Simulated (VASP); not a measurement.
# Find the fault: NaCl, forces in the RPA

NaCl, P1 (no. 1), 2 atoms in the cell. PBE, RPA forces; PAW potentials Cl_GW, Na_sv_GW (PBE set).

VASP stops with «Currently RPA forces (LRPAFORCES = .TRUE.) can be calculated only with the formalism of euclidean quantum field theory (imaginary time Greens functions). That is, only ALGO = RPAR[K] | G0W0R[K] or similar options are supported».

The input:

INCAR.step1:
```
ISMEAR   = 0              # smearing method
SIGMA    = 0.05           # smearing width, eV
EDIFF    = 1E-8           # SCF threshold, eV
PREC     = Accurate       # precision mode
LASPH    = T              # aspherical terms in the spheres
LREAL    = F              # projectors in reciprocal space
LCHARG   = F              # write CHGCAR
ENCUT    = 400            # plane-wave cutoff, eV
GGA      = PE             # functional
LWAVE    = T              # write WAVECAR
ALGO     = Normal         # electronic algorithm
```

INCAR.step2, as INCAR.step1 but for:
```
- LWAVE = T
- ALGO = Normal
+ ALGO = ACFDT
+ LRPAFORCE = T
+ LFOCKSTD = T
+ NOMEGA = 10
+ ISIF = 0
+ LOPTICS = T
+ PRECFOCK = Normal
+ LWAVE = F
+ MAXMEM = 3500
```

KPOINTS:
```
Automatic mesh
0
Gamma
  2 2 2
  0 0 0
```

POSCAR:
```
NaCl
1.0
    0.0000000000      2.7940632177      2.7940632177
    2.7940632177      0.0000000000      2.7940632177
    2.7940632177      2.7940632177      0.0000000000
Cl Na
1 1
Direct
    0.4847840000      0.5003020000      0.5076340000
    0.0138270000      0.0254510000     -0.0347920000
```

Commands (each step's output is kept before the next begins):
```
cat potpaw_PBE.64/Cl_GW/POTCAR potpaw_PBE.64/Na_sv_GW/POTCAR > POTCAR
cp INCAR.step1 INCAR
mpirun -np 8 vasp_std > vasp.out
cp INCAR.step2 INCAR
mpirun -np 8 vasp_std > vasp.out
```

## Answer

Cause: forces asked of the quartic-scaling algorithm.

Changes that mend it:
```
(step 2)
- ALGO = ACFDT
+ ALGO = RPAR
```
